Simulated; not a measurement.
Cs2LiIrC6N6: a ladder of calculations

Cell of run 1: an entry of the Crystallography Open Database (COD).

Space group Fm-3m (No. 225); a = 10.7200 Å.

```csv
site,Wyckoff,site symmetry,x,y,z
Cs,8c,-43m,0.2500,0.2500,0.2500
Li,4b,m-3m,0.5000,0.5000,0.5000
Ir,4a,m-3m,0.0000,0.0000,0.0000
C,24e,4m.m,0.5000,0.5000,0.1868
N,24e,4m.m,0.5000,0.5000,0.2926
```

One atom of each set is listed; the run and its k-mesh use a cell of 16 atoms with edges of 7.58, 7.58, 7.58 Å.

Relaxed positions (PBE, cell held):

Cs (0.2500, 0.2500, 0.2500)
Li (0.5000, 0.5000, 0.5000)
Ir (0.0000, 0.0000, 0.0000)
C (0.5000, 0.5000, 0.1875)
N (0.5000, 0.5000, 0.2966)

All runs are DFT with the program (plane waves and PAW, scalar-relativistic unless spin–orbit coupling is named, Γ-centred meshes, Fermi–Dirac smearing where given) in this cell.

Run 1: PBE, gradients read without the response of the cores, atoms as given; 420 eV, 6×6×6 k-points, smearing 0.05 eV.
Run 2: PBE, gradients read without the response of the cores, atoms relaxed; 420 eV, 6×6×6 k-points, smearing 0.05 eV.
Run 3: r2SCAN, gradients read without the response of the cores, at the relaxed atoms; 500 eV, 6×6×6 k-points, smearing 0.05 eV.

```json
{"run": "1", "C V_zz (η)": "-4.83 (0.00)", "N V_zz (η)": "-8.25 (0.00)"}
{"run": "2", "C V_zz (η)": "-4.71 (0.00)", "N V_zz (η)": "-7.61 (0.00)"}
{"run": "3", "C V_zz (η)": "?", "N V_zz (η)": "?"}
```

V_zz in 10²¹ V/m²; 2 of the 5 sets of like atoms are followed.

(1) Estimate the row of run 3.

Answers

(1) C: -5.12 (0.00); N: -7.90 (0.00). It lies nearest to run 1, from whose tensors on these sites it differs by 0.35 at most (largest principal value of the difference, on N). Taken one at a time, the positions of the atoms (as given or relaxed) move the tensors on these sites by up to 0.64 (largest principal value of the change, on N), the functional (r2SCAN with its higher cutoff) by 0.42 (C).

Without spin–orbit coupling the gradients at and beside Ir can be off by some per cent, at some sites by more. The database entry as given showed forces above 3 eV/Å or a pressure above 30 GPa, though relaxing it moves no atom far. In runs 1, 3 the atoms aren't at the calculated equilibrium (largest force 4.4, 0.91 eV/Å). The cell isn't the equilibrium one in run 1 (calculated pressure 6 GPa), and the entry's cell may itself be off.

Timing: 3 timed runs behind this (inputs of 16 atoms) needed 33 to 82 s of wall time each, on one thread of Intel Xeon Platinum 8259CL (Skylake/Cascade Lake). Launch command: `dft run input.yaml --threads 1 --pin off --max-ram 3072MiB --backend cpu --events-out ev --progress --plain --runs-dir out`. The hosts were shared, so the times are rough. The program was a development build.
